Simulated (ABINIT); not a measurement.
# AgAu (P-6m2) in ABINIT: single point with LDA

Aim: the single point of AgAu with LDA.

Everything below comes from runs of ABINIT 10.8.3 (patched build). Logs are shortened: lines on timing, memory, paths and dates and some standing lists are left out, and cuts for length are marked. The log counts tension as positive stress, the text compression.

## 1. Starting point

It takes space group P-6m2 (No. 187, hexagonal). The conventional cell has a = 2.935 Å, b = 2.935 Å, c = 4.697 Å, α = 90.00°, β = 90.00°, γ = 120.00°. Around Au (site symmetry -6m2) lie 6 Ag at 2.90 Å and 6 Au at 2.94 Å. Around Ag (site symmetry -6m2) lie 6 Au at 2.90 Å and 6 Ag at 2.94 Å.

The cell comes from a database or a generator and needn't be the stable form of this composition.

## 2. Single point, LDA

run.abi

```
# Pseudopotentials
pp_dirpath "./"
pseudos "Au.upf, Ag.upf"

# Structure
acell 3*1.0
rprim
     5.5466609953     0.0000000000     0.0000000000
    -2.7733304977     4.8035493281     0.0000000000
     0.0000000000     0.0000000000     8.8758641779
ntypat 2
znucl 79 47
natom 2
typat 1 2
xred
     0.6666666667     0.3333333333     0.0000000000
     0.0000000000     0.0000000000     0.5000000000

# Plane-wave basis
ecut 40.0

# k points
kptopt 1
ngkpt 8 8 4
nshiftk 1
shiftk 0.0 0.0 0.0

# Exchange and correlation
ixc 7

# Bands and occupations
nband 23
occopt 3
tsmear 0.05 eV

# SCF cycle
nstep 100
tolvrs 1.0e-10

# Output
iomode 3
prtwf 0
prteig 0
prtebands 0
enunit 1
prtden 1
prtvha 1
prtvclmb 1
prtpot 1
prtelf 1
```

Potentials or basis: PseudoDojo NC SR LDA v0.4.1 standard.

Launch:

```console
$ mpirun --bind-to none -np 4 abinit run.abi > log 2>&1
```

run.abo:

```text
.Version 10.8.3 of ABINIT
 Symmetries : space group P-6 m 2 (#187); Bravais hP (primitive hexag.)
================================================================================
 Values of the parameters that define the memory need of the present run
     intxc =       0    ionmov =       0      iscf =       7    lmnmax =       7
     lnmax =       7     mgfft =      54  mpssoang =       4    mqgrid =    3001
     natom =       2  nloc_mem =       1    nspden =       1   nspinor =       1
    nsppol =       1      nsym =      12    n1xccc =    2501    ntypat =       2
    occopt =       3   xclevel =       1
       mpw =        2884          nfft =       55296          nkpt =          30
================================================================================
================================================================================

--------------------------------------------------------------------------------
------------- Echo of variables that govern the present computation ------------
--------------------------------------------------------------------------------
 -outvars: echo values of preprocessed input variables --------
            acell      1.0000000000E+00  1.0000000000E+00  1.0000000000E+00 Bohr
              amu      1.96966540E+02  1.07868200E+02
             ecut      4.00000000E+01 Hartree
           enunit           1
              ixc           7
         kptrlatt        8    0    0      0    8    0      0    0    4
          kptrlen      3.55034567E+01
            natom           2
            nband          23
            ngfft          32      32      54
             nkpt          30
            nstep         100
             nsym          12
           ntypat           2
           occopt           3
        prtebands           0
           prteig           0
           prtelf           1
           prtpot           1
         prtvclmb           1
           prtvha           1
            prtwf           0
            rprim      5.5466609953E+00  0.0000000000E+00  0.0000000000E+00
                      -2.7733304977E+00  4.8035493281E+00  0.0000000000E+00
                       0.0000000000E+00  0.0000000000E+00  8.8758641779E+00
          spgroup         187
           tolvrs      1.00000000E-10
           tsmear      1.83746611E-03 Hartree
            typat      1  2
           xangst      1.4675832968E+00  8.4730961130E-01  0.0000000000E+00
                       1.4675834181E-10 -8.4730968149E-11  2.3484525234E+00
            xcart      2.7733304979E+00  1.6011831092E+00  0.0000000000E+00
                       2.7733307271E-10 -1.6011832418E-10  4.4379320890E+00
             xred      6.6666666670E-01  3.3333333330E-01  0.0000000000E+00
                       3.3333336091E-11 -3.3333336091E-11  5.0000000000E-01
            znucl       79.00000   47.00000

================================================================================

 chkinp: Checking input parameters for consistency.

================================================================================
== DATASET  1 ==================================================================

--- !DatasetInfo
iteration_state: {dtset: 1, }
dimensions: {natom: 2, nkpt: 30, mband: 23, nsppol: 1, nspinor: 1, nspden: 1, mpw: 2884, }
cutoff_energies: {ecut:  40.0, pawecutdg:  -1.0, }
electrons: {nelect:   3.80000000E+01, charge:   0.00000000E+00, occopt:   3.00000000E+00, tsmear:   1.83746611E-03, }
meta: {optdriver: 0, ionmov: 0, optcell: 0, iscf: 7, paral_kgb: 0, }
...

 Exchange-correlation functional for the present dataset will be:
  LDA: Perdew-Wang 92 LSD fit to Ceperley-Alder data - ixc=7
  J.P.Perdew and Y.Wang, PRB 45, 13244 (1992)

 Real(R)+Recip(G) space primitive vectors, cartesian coordinates (Bohr,Bohr^-1):
 R(1)=  5.5466610  0.0000000  0.0000000  G(1)=  0.1802886  0.1040897  0.0000000
 R(2)= -2.7733305  4.8035493  0.0000000  G(2)=  0.0000000  0.2081794  0.0000000
 R(3)=  0.0000000  0.0000000  8.8758642  G(3)=  0.0000000  0.0000000  0.1126651
 Unit cell volume ucvol=  2.3648550E+02 bohr^3
 Angles (23,13,12)=  9.00000000E+01  9.00000000E+01  1.20000000E+02 degrees

 getcut: wavevector=  0.0000  0.0000  0.0000  ngfft=  32  32  54
         ecut(hartree)=     40.000   => boxcut(ratio)=   2.02639

--- Pseudopotential description ------------------------------------------------
- pspini: atom type   1  psp file is ./Au.upf
12 -1012 3 -1 1324                            pspcod,pspxc,lmax,lloc,mmax
     nproj     2     2     2     1

- pspini: atom type   2  psp file is ./Ag.upf
12 -1012 2 -1 1484                            pspcod,pspxc,lmax,lloc,mmax
     nproj     2     2     2     0

   2.28019982E+03                                ecore*ucvol(ha*bohr**3)
--------------------------------------------------------------------------------

================================================================================

--- !BeginCycle
iteration_state: {dtset: 1, }
solver: {iscf: 7, nstep: 100, nline: 4, wfoptalg: 0, }
tolerances: {tolvrs: 1.00E-10, }
...

     iter   Etot(hartree)      deltaE(h)  residm     vres2
 ETOT  1  -302.30268163912    -3.023E+02 2.823E-01 1.307E+02
 ETOT  2  -302.50531916484    -2.026E-01 2.045E-02 1.138E+02
 ETOT  3  -302.53933695143    -3.402E-02 7.134E-03 7.006E-01
 ETOT  4  -302.53946050089    -1.235E-04 2.342E-03 5.669E-01
 ETOT  5  -302.53952120596    -6.071E-05 6.000E-04 2.617E-02
 ETOT  6  -302.53952360284    -2.397E-06 2.971E-04 5.704E-06
 ETOT  7  -302.53952360366    -8.225E-10 2.390E-04 1.588E-06
 ETOT  8  -302.53952360387    -2.087E-10 3.009E-04 1.892E-09
 ETOT  9  -302.53952360387    -4.718E-12 2.493E-04 8.663E-11

 At SCF step    9       vres2   =  8.66E-11 < tolvrs=  1.00E-10 =>converged.

 Compute ELF
--------------------------------------------------------------------------------

 Compute kinetic energy density

 Compute gradient of the electron density
 Electron Localization Function (ELF) [min:0;max:1]
)     Maximum=    7.7874E-01  at reduced coord.    0.9688    0.9063    0.5926
)     Minimum=    2.6391E-04  at reduced coord.    0.0000    0.0000    0.5000
   Integrated=    6.4884E+01

--------------------------------------------------------------------------------
 End of ELF section

 Cartesian components of stress tensor (hartree/bohr^3)
  sigma(1 1)=  3.22145950E-04  sigma(3 2)=  0.00000000E+00
  sigma(2 2)=  3.22145950E-04  sigma(3 1)=  0.00000000E+00
  sigma(3 3)=  3.24013491E-04  sigma(2 1)=  4.27745722E-13

--- !ResultsGS
iteration_state: {dtset: 1, }
comment   : Summary of ground state results
lattice_vectors:
- [  5.5466610,   0.0000000,   0.0000000, ]
- [ -2.7733305,   4.8035493,   0.0000000, ]
- [  0.0000000,   0.0000000,   8.8758642, ]
lattice_lengths: [   5.54666,    5.54666,    8.87586, ]
lattice_angles: [ 90.000,  90.000, 120.000, ] # degrees, (23, 13, 12)
lattice_volume:   2.3648550E+02
convergence: {deltae: -4.718E-12, res2:  8.663E-11, residm:  2.493E-04, diffor: null, }
etotal    :  -3.02539524E+02
entropy   :   0.00000000E+00
fermie    :   4.01063441E-01
cartesian_stress_tensor: # hartree/bohr^3
- [  3.22145950E-04,   4.27745722E-13,   0.00000000E+00, ]
- [  4.27745722E-13,   3.22145950E-04,   0.00000000E+00, ]
- [  0.00000000E+00,   0.00000000E+00,   3.24013491E-04, ]
pressure_GPa:  -9.4962E+00
xred      :
- [  6.6667E-01,   3.3333E-01,   0.0000E+00, Au]
- [  3.3333E-11,  -3.3333E-11,   5.0000E-01, Ag]
cartesian_forces: # hartree/bohr
- [ -0.00000000E+00,  -1.12110651E-28,  -0.00000000E+00, ]
- [ -0.00000000E+00,   1.12110651E-28,  -0.00000000E+00, ]
force_length_stats: {min:   1.12110651E-28, max:   1.12110651E-28, mean:   1.12110651E-28, }
...

 Integrated electronic density in atomic spheres:
 ------------------------------------------------
 Atom  Sphere_radius  Integrated_density
    1        2.00000         15.54877710
    2        2.00000         16.29852033
================================================================================

 ----iterations are completed or convergence reached----

 Mean square residual over all n,k,spin=   94.713E-08; max=  24.932E-05
 reduced coordinates (array xred) for    2 atoms
       0.666666666700      0.333333333300      0.000000000000
       0.000000000033     -0.000000000033      0.500000000000
 rms dE/dt=  4.3971E-28; max dE/dt=  1.0771E-27; dE/dt below (all hartree)
    1       0.000000000000      0.000000000000      0.000000000000
    2       0.000000000000      0.000000000000      0.000000000000

 cartesian coordinates (angstrom) at end:
    1      1.46758329680097     0.84730961130009     0.00000000000000
    2      0.00000000014676    -0.00000000008473     2.34845252341427

 cartesian forces (hartree/bohr) at end:
    1     -0.00000000000000    -0.00000000000000    -0.00000000000000
    2     -0.00000000000000     0.00000000000000    -0.00000000000000
 frms,max,avg= 6.4727115E-29 1.1211065E-28   0.000E+00  0.000E+00  0.000E+00 h/b

 cartesian forces (eV/Angstrom) at end:
    1     -0.00000000000000    -0.00000000000000    -0.00000000000000
    2     -0.00000000000000     0.00000000000000    -0.00000000000000
 frms,max,avg= 3.3284021E-27 5.7649615E-27   0.000E+00  0.000E+00  0.000E+00 e/A
 length scales=  1.000000000000  1.000000000000  1.000000000000 bohr
              =  0.529177210544  0.529177210544  0.529177210544 angstroms
 Fermi (or HOMO) energy (eV) =  10.91349   Average Vxc (eV)= -13.39769
 Eigenvalues (   eV  ) for nkpt=  30  k points:
 kpt#   1, nband= 23, wtk=  0.00391, kpt=  0.0000  0.0000  0.0000 (reduced coord)
 -94.54671  -80.59242  -45.80327  -45.69238  -45.69238  -44.14567  -44.08900  -44.08900
   2.25516    4.57104    6.54307    6.54307    6.56423    6.94748    6.94748    7.13084
   7.13084    8.58829    8.58829   10.58061   14.50141   25.85597   28.23589
 prteigrs : prtvol=0 or 1, do not print more k-points.

--- !EnergyTerms
iteration_state     : {dtset: 1, }
comment             : Components of total free energy in Hartree
kinetic             :  9.53308306228459E+01
hartree             :  6.25245674144087E+01
xc                  : -4.81424521918046E+01
Ewald energy        : -2.12410660050520E+02
psp_core            :  9.64202784475242E+00
local_psp           : -2.09441868644387E+02
non_local_psp       : -4.15619699792846E-02
internal            : -3.02539116974683E+02
'-kT*entropy'       : -4.06629190072590E-04
total_energy        : -3.02539523603873E+02
total_energy_eV     : -8.23251983146008E+03
band_energy         : -2.70955263606602E+01
...

 Cartesian components of stress tensor (hartree/bohr^3)
  sigma(1 1)=  3.22145950E-04  sigma(3 2)=  0.00000000E+00
  sigma(2 2)=  3.22145950E-04  sigma(3 1)=  0.00000000E+00
  sigma(3 3)=  3.24013491E-04  sigma(2 1)=  4.27745722E-13

-Cartesian components of stress tensor (GPa)         [Pressure= -9.4962E+00 GPa]
- sigma(1 1)=  9.47786107E+00  sigma(3 2)=  0.00000000E+00
- sigma(2 2)=  9.47786108E+00  sigma(3 1)=  0.00000000E+00
- sigma(3 3)=  9.53280603E+00  sigma(2 1)=  1.25847136E-08

== END DATASET(S) ==============================================================
================================================================================

 -outvars: echo values of variables after computation  --------
            acell      1.0000000000E+00  1.0000000000E+00  1.0000000000E+00 Bohr
           etotal     -3.0253952360E+02
            fcart     -0.0000000000E+00 -1.1211065149E-28 -0.0000000000E+00
                      -0.0000000000E+00  1.1211065149E-28 -0.0000000000E+00
            rprim      5.5466609953E+00  0.0000000000E+00  0.0000000000E+00
                      -2.7733304977E+00  4.8035493281E+00  0.0000000000E+00
                       0.0000000000E+00  0.0000000000E+00  8.8758641779E+00
           strten      3.2214595007E-04  3.2214595024E-04  3.2401349116E-04
                       0.0000000000E+00  0.0000000000E+00  4.2774572243E-13
           xangst      1.4675832968E+00  8.4730961130E-01  0.0000000000E+00
                       1.4675834181E-10 -8.4730968149E-11  2.3484525234E+00
             xred      6.6666666670E-01  3.3333333330E-01  0.0000000000E+00
                       3.3333336091E-11 -3.3333336091E-11  5.0000000000E-01
 Calculation completed.
```

It took 18 s on 4 MPI ranks of Intel Xeon 6975P-C (Granite Rapids), shared host; peak memory 0.28 GiB.

What came out:

```yaml
Free_energy: -8232.5198 eV
Pressure: -9.5 GPa
Band_gap_on_the_k_mesh: none (metal or under the smearing width)
Valence_electrons_inside_the_program's_atomic_spheres: Au 15.55; Ag 16.30
```

The run has no spin-orbit coupling, so splittings on Au are missing.
